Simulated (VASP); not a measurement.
A calculation with VASP 6.6.1 of Li3BrO (ASE script, structure typed inline):

File run.py:

```python
from ase import Atoms
from ase.calculators.vasp import Vasp
from ase.dft.bandgap import bandgap

atoms = Atoms(
    ['Br', 'O', 'Li', 'Li', 'Li'],
    cell=[[4.056, 0.0, 0.0], [0.0, 4.056, 0.0], [0.0, 0.0, 4.056]],
    scaled_positions=[[0.5, 0.5, 0.5], [0.0, 0.0, 0.0], [0.0, 0.0, 0.5], [0.0, 0.5, 0.0], [0.5, 0.0, 0.0]],
    pbc=True,
)
calc = Vasp(
    directory='calc',
    xc='lda',
    pp='LDA',
    setups='recommended',
    pp_version='54',
    prec='Accurate',
    encut=520,
    ediff=1e-07,
    ismear=0,
    sigma=0.05,
    lreal=False,
    lasph=True,
    nelm=60,
    algo='Normal',
    isif=2,
    lwave=False,
    lcharg=True,
    lelf=True,
    lvhar=True,
    kpts=[7, 7, 7],
    gamma=True,
)
atoms.calc = calc

print('energy (eV):', atoms.get_potential_energy())
print('free energy (eV):', atoms.get_potential_energy(force_consistent=True))
print('forces (eV/A):')
print(atoms.get_forces())
print('stress (eV/A^3, Voigt):', atoms.get_stress())
print('Fermi level (eV):', calc.get_fermi_level())
gap, top, bottom = bandgap(calc)
print('band gap (eV):', gap, 'from (spin, k, band)', top, 'to', bottom)
```

Potentials or basis: VASP PAW LDA potentials, release 54 (Br, O, Li_sv).

Run with:

```bash
$ python run.py
```

**Question.** Write the same calculation in another form: native input, structure from a POSCAR.

**Answer.** As run:

INCAR

```
SYSTEM = Li3BrO
PREC = Accurate
ENCUT = 520
EDIFF = 1E-6
ISMEAR = 0
SIGMA = 0.05
LREAL = .FALSE.
LASPH = .TRUE.
NELM = 60
ALGO = Fast
ISIF = 2
LWAVE = .FALSE.
LCHARG = .FALSE.
GGA = CA
```

File KPOINTS:

```
Automatic mesh
0
G
  7 7 7
  0 0 0
```

Contents of POSCAR:

```
Li3BrO
1.0
    4.0560000000      0.0000000000      0.0000000000
    0.0000000000      4.0560000000      0.0000000000
    0.0000000000      0.0000000000      4.0560000000
Br O Li
1 1 3
Cartesian
    2.0280000000      2.0280000000      2.0280000000
    0.0000000000      0.0000000000      0.0000000000
    0.0000000000      0.0000000000      2.0280000000
    0.0000000000      2.0280000000      0.0000000000
    2.0280000000      0.0000000000      0.0000000000
```

Potentials or basis: VASP PAW LDA potentials, release 54 (Br, O, Li_sv).

The run is started by

```console
$ cat potpaw_LDA.54/Br/POTCAR potpaw_LDA.54/O/POTCAR potpaw_LDA.54/Li_sv/POTCAR > POTCAR
$ mpirun -np 1 vasp_std > vasp.out
```

Both were run:

|  | ASE script, structure typed inline | native input, structure from a POSCAR |
| --- | --- | --- |
| Band gap on the k mesh | 4.00 eV, indirect (least direct gap 4.30 eV) | 4.00 eV, indirect (least direct gap 4.30 eV) |

Keys that steer only the numerical path or the files written may differ.

Caveat: an odd mesh through Γ misses points on the zone boundary, where band edges often lie.

Cost: of two timed runs behind this (LDA single point; inputs of 5 atoms), the shorter took 18 s of wall time and the longer 19 s, on one MPI rank of Intel Xeon 6975P-C (Granite Rapids). The hosts were shared with other jobs.
